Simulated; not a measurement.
input.yaml

```yaml
crystal:
  lattice:
    - [0.0690688304, 2.2913967138, 2.3074442156]
    - [2.3765369618, 0.0655771236, 2.3109359224]
    - [2.4509629314, 2.3693143902, -0.008848846]
  atoms:
    - { symbol: Sc, position: [-0.0041165255, 0.0013359369, 0.0002027948] }
    - { symbol: H, position: [0.2522934629, 0.2609195595, 0.2465148563] }
    - { symbol: H, position: [0.7518251532, 0.7377465943, 0.7532802582] }
basis:
  ecutwfc: 420
kpoints:
  mp_grid: { grid: [14, 14, 14] }
hamiltonian:
  xc: pbe
scf:
  occupations: { method: gaussian, width: 0.1 }
output:
  forces: true
  stress: true
  eigenvalues: true
```

Command:
```bash
dft run input.yaml --threads 1 --pin off --max-ram 1331MiB --backend cpu --events-out ev --progress --plain --runs-dir out
```

All numbers below come from an electronic-structure code, DFT PBE, scalar-relativistic, plane waves, PAW.

Abridged output:

```
Pseudopotentials: kind: paw
Pseudopotential: Sc, paw, valence charge 11, recommended cutoff 420 eV (normal)
Pseudopotential: H, paw, valence charge 1, recommended cutoff 420 eV (normal)
Functional definition: PBE
Crystal: 3 atoms, lattice volume = 25.270 Å³
Basis set: ecut = 420 eV, 515 PW (Γ), exchange–correlation on 48×48×48 points (8 copies of the dense FFT grid, shifted against one another)
Bands: 11, of which v1, the nominal top of the filled ones, is band 7 counted from 1 (6 counted from 0)
Symmetry: 1 space group operations
Space group: P1 (ITA 1), of the structure as read, at distance tolerance 2.9e-5 Å
k-points: 1376 of 2744 (time reversal used)
Initial density: superposition of atomic densities (neutral atoms: chi_scale 0, normalization atom), corrected by the library's trained network
Initial wavefunctions: pseudopotential atomic-orbital guess
Functional: x = pbe(κ = 0.804, μ = 0.21951497), c = pbe(β = 0.06672455)
SCF iter   1: F=—  HF=-2169.465026 eV  |F-HF|=—  |Δ(HF+E_count)|=         —  Δρ=8.10e-4  dr2=4.51e-5  ethr=1.77e-3  ⟨swp⟩=4.1  Hψ=77407  notcnv=0
SCF iter   2: F=—  HF=-2169.464725 eV  |F-HF|=—  |Δ(HF+E_count)|=   3.01e-4  Δρ=4.59e-4  dr2=1.70e-5  ethr=3.47e-7  ⟨swp⟩=2.0  Hψ=31285  notcnv=0
SCF iter   3: F=—  HF=-2169.464805 eV  |F-HF|=—  |Δ(HF+E_count)|=   8.01e-5  Δρ=8.06e-5  dr2=1.95e-6  ethr=1.31e-7  ⟨swp⟩=2.6  Hψ=22942  notcnv=0
SCF iter   4: F=-2169.464804 eV  HF=-2169.464804 eV  |F-HF|=4.15e-8  |Δ(HF+E_count)|=   4.77e-7  Δρ=2.84e-5  dr2=7.43e-8  ethr=1.50e-8  ⟨swp⟩=2.8  Hψ=22974  notcnv=0
SCF iter   5: F=-2169.464804 eV  HF=-2169.464804 eV  |F-HF|=5.74e-9  |Δ(HF+E_count)|=   4.76e-8  Δρ=7.42e-6  dr2=1.01e-8  ethr=5.71e-10  ⟨swp⟩=2.1  Hψ=22070  notcnv=0
SCF iter   6: F=-2169.464804 eV  HF=-2169.464804 eV  |F-HF|=2.28e-10  |Δ(HF+E_count)|=   8.39e-9  Δρ=1.09e-6  dr2=2.03e-10  ethr=7.78e-11  ⟨swp⟩=2.7  Hψ=51106  notcnv=0
SCF 1 converged in 6 iterations: F = -2169.464804 eV  dr2 = 2.03e-10
SCF converged after 6 iterations
Free energy (F): -2169.464804 eV
Harris-Foulkes:  -2169.464804 eV  (|F-HF|=2.28e-10)
Internal energy: -2169.460780 eV  (E = F + TS)
E sigma→0 (E₀):  -2169.462792 eV
Entropy (-TS):   -0.004025 eV (-1.342 meV/atom)
Fermi energy:    10.107001 eV
--- Per-component energies (eV) ---
  E_band       = -156.144261
  E_kinetic    = 293.750178
  E_local      = -813.583184  (includes V_loc(G=0)·N_el)
  E_nonlocal   = 84.409861
  E_hartree    = 276.283543
  E_xc         = -125.124002
  E_vxc        = -156.218248  (∫ρ·V_xc dr)
  E_paw        = -956.367363  (= ΣΔE_a)
  E_vpaw       = -117.067207  (= ΣTr[D̂ρ^β])
  E_aug_tail   = -0.002549  (compensation charges beyond the density's cutoff)
  E_ewald      = -928.827264
  E_smearing   = -0.004025  (= −TS)
--- Forces (eV/Å), atoms counted from 1 ---
  atom   1  Sc    -0.07757701     0.12140113     0.07257683
  atom   2  H     -0.06387986     0.00773398    -0.46296665
  atom   3  H      0.14145773    -0.12913598     0.39038955
--- Stress (GPa, compression-positive) ---
        7.065555      -9.245648       0.805003
       -9.245648      10.488756      -0.505212
        0.805003      -0.505212       9.673773
  P = ⅓ Tr σ = 9.0760 GPa (90.760 kbar)
--- Band table (eV; the first three rows and the last of 1376) ---
  k-point 0: bands = ["-39.1895", "-17.6658", "-17.6371", "-17.5970", "0.8754", "10.3023", "10.8491", "11.1086", "11.3911", "12.8982", "13.1461"]
  k-point 1: bands = ["-39.1867", "-17.6830", "-17.6431", "-17.5997", "0.9851", "9.3992", "11.0539", "11.4115", "11.9504", "12.8816", "13.1149"]
  k-point 2: bands = ["-39.1791", "-17.7399", "-17.6509", "-17.6071", "1.3024", "8.3654", "11.1521", "11.5299", "12.8183", "13.0087", "13.2742"]
  k-point 1375: bands = ["-39.1325", "-18.0780", "-17.6850", "-17.6527", "3.6885", "5.7001", "11.0336", "11.4695", "13.6426", "13.9398", "15.9061"]
```

The calculation finished and met its thresholds.

Run time: the PBE single point behind this (3 atoms in its input) needed 39 s of wall time on one thread (processor not recorded). The program was a development build.
